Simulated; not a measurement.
What hybrid functionals make of Li2CuO2

```
Li Cu O
1.0
    -1.44317    1.82523    4.65138
     1.44317   -1.82523    4.65138
     1.44317    1.82523   -4.65138
Li Cu O
2 1 2
Direct
  0.78939 0.28939 0.50000
  0.21061 0.71061 0.50000
  0.50000 0.00000 0.50000
  0.35529 0.35529 0.00000
  0.64471 0.64471 0.00000
```

All runs: unnamed code, plane waves and PAW, scalar-relativistic (no spin–orbit coupling), 6×6×6 k-mesh, Gaussian smearing of 0.05 eV. Semilocal reference PBE +U (Cu: 4.0 eV), ferromagnetic start: gap 0.69 eV, pressure 2.6 GPa, largest spin moment 0.59 μB. The hybrids carry no U and start from the reference's converged state.

Order these functionals by the gap that they give, smallest first.
A. r2SCAN50, ferromagnetic start
B. HSE06, ferromagnetic start
C. HSE06-type hybrid with an exact-exchange fraction of 0.45 and a screening parameter of 0.5 Å⁻¹, ferromagnetic start
D. PBE0-type hybrid with an exact-exchange fraction of 0.3, ferromagnetic start

B (3.00 eV), C (3.75 eV), D (4.60 eV), A (6.78 eV).

What are the full results?


```csv
functional,gap,pressure (GPa),stress xx / yy / zz (GPa),largest spin moment in an atom's sphere (μB),cutoff (eV),core-seconds
"HSE06, ferromagnetic start",3.00 eV,-2.0,-4.1 / 0.3 / -2.3,0.70,420,320
"HSE06-type hybrid with an exact-exchange fraction of 0.45 and a screening parameter of 0.5 Å⁻¹, ferromagnetic start",3.75 eV,-3.6,-6.2 / -1.1 / -3.5,0.78,420,340
"PBE0-type hybrid with an exact-exchange fraction of 0.3, ferromagnetic start",4.60 eV,-2.8,-5.2 / -0.1 / -3.0,0.73,420,390
"r2SCAN50, ferromagnetic start",6.78 eV,-5.8,-9.1 / -2.6 / -5.8,0.83,500,510
```

On shared hosts the hybrid runs at the reference's cutoff took roughly 31 to 38 times the core time of the semilocal one on the same mesh from its converged state, with some more bands. In HSE06 the gap lies between opposite spins; within one spin it is 3.65 eV or more.

Caveats: at least one run has a pressure over 8 GPa or diagonal stresses over 5 GPa apart; core times come from shared hosts and scatter; gaps are read on a coarse mesh; not tested for a lower state; only parallel moments were run, and the real order may differ, which changes gaps; state of the open shells carried from another run; stress loosely converged.

All five calculations give an insulator with a spin moment, as expected for Cu²⁺: its d⁹ shell leaves one hole in an antibonding Cu 3d–O 2p orbital in the plane of the CuO₄ unit, and exchange and on-site repulsion split this narrow state from the filled ones. Among the hybrids the moment rises with the exact-exchange fraction, which suggests a hole drawn more towards copper and less shared with oxygen. The gap follows a different order: the screened hybrid with a fraction of 0.45 has the larger moment but the smaller gap (3.75 eV) compared with the PBE0-type one at 0.3 (4.60 eV), probably because long-range exchange pushes filled and empty states apart without localising the hole much further. A larger gap is thus no measure of a more ionic Cu–O bond. The HSE06 gap of 3.00 eV involves a spin flip, so spin-conserving optical absorption would not be expected to start there, even before excitonic effects. The spread alone doesn't show which functional comes closest to the real gap.

Hardware for the timed runs behind this: 4 threads of Arm Neoverse V1. The machines were shared, and the program was a development build.
